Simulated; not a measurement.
**YCuO2: properties at the relaxed cell**

The task here is to estimate one member of a computed series from the others.

Method: DFT PBE, scalar-relativistic, plane waves, PAW.

1 further run of the same task is left out (set aside as unsound or not needed).

**The starting structure**

It takes space group R-3m (No. 166, trigonal). Conventional cell: a = 3.555 Å, b = 3.555 Å, c = 17.124 Å, α = 90.00°, β = 90.00°, γ = 120.00°. Y (site symmetry -3m) is surrounded by 6 O at 2.30 Å. Around Cu (site symmetry -3m) lie 2 O at 1.83 Å. O (site symmetry 3m) is surrounded by 1 Cu at 1.83 Å and 3 Y at 2.30 Å.

As a file:

```xyz
4
Lattice="1.7776 1.0263 5.7080 -1.7776 1.0263 5.7080 0.0000 -2.0526 5.7080" Properties=species:S:1:pos:R:3 pbc="T T T"
Y     0.0000    0.0000    8.5620
Cu    0.0000    0.0000    0.0000
O     0.0000    0.0000    1.8273
O     0.0000    0.0000   15.2968
```

It goes back to an entry of the Materials Project, which need not be the stable form.

This cell was relaxed beforehand with the same method: volume 15.62 Å³/atom, gap on the mesh 2.68 eV.

The first run:

input.yaml reads:

```yaml
crystal:
  lattice:
    - [1.7596594653, 1.015939866, 5.6503595827]
    - [-1.7596594653, 1.015939866, 5.6503595827]
    - [0.0, -2.031879732, 5.6503595827]
  atoms:
    - { symbol: "Y", position: [0.5, 0.5, 0.5] }
    - { symbol: Cu, position: [0.0, 0.0, 0.0] }
    - { symbol: O, position: [0.1067076656, 0.1067076656, 0.1067076656] }
    - { symbol: O, position: [0.8932923344, 0.8932923344, 0.8932923344] }
basis:
  ecutwfc: 420
kpoints:
  mp_grid: { grid: [9, 9, 9] }
hamiltonian:
  xc: pbe
scf:
  occupations: { method: gaussian, width: 0.02 }
output:
  forces: true
  stress: true
  eigenvalues: true
relax:
  adjacent_minimum: "off"
  f_tol: 0.01
  max_steps: 30
  cell: { stress_tol: 0.1, fix: [volume] }
```

Among the steps run: Point at V/V0 = 0.97; Volume × 1.03; Point at V/V0 = 0.94; Volume × 1.06; Point at V/V0 = 0.91; Volume × 1.10; The cell scaled to 0.88 of its volume.

One of the session's tables, all rows but one given; the rest of the session is left out.

It belongs to the step «Equation of state». 

| volume (Å³/atom) | energy above the lowest point (meV/atom) | pressure (GPa) | gap on the mesh (eV) |
| --- | --- | --- | --- |
| 13.746 | 99.0 | 18.81 | 2.79 |
| 14.215 | ? | ? | ? |
| 14.683 | 22.2 | 7.99 | 2.81 |
| 15.152 | 5.3 | 3.70 | 2.78 |
| 15.620 | 0.0 | 0.01 | 2.68 |
| 16.089 | 4.7 | -3.17 | 2.58 |
| 16.558 | 18.0 | -5.87 | 2.49 |
| 17.182 | 47.0 | -8.88 | 2.37 |

Estimate the missing values for volume (Å³/atom) = 14.215.

Worked estimate for «energy above the lowest point (meV/atom)». A straight line through the neighbours (13.746, 99.0) and (14.683, 22.2) gives 99.0 + (22.2 − 99.0) × (14.215 − 13.746) / (14.683 − 13.746) = 60.6; a parabola fitted to 3 rows on both sides gives 53.4.

The run gave: energy above the lowest point (meV/atom): 52.7; pressure (GPa): 12.99; gap on the mesh (eV): 2.80. In «energy above the lowest point (meV/atom)» the line misses by +7.9 and the parabola by +0.7.

Wall-clock times with 4 atoms in the input, where recorded: PBE fixed-volume relaxation (7 runs), 35 to 45 s each; PBE cell relaxation, 66 s. They ran on one thread (processor not recorded). Each time covers all that its run computed. The program was a development build.
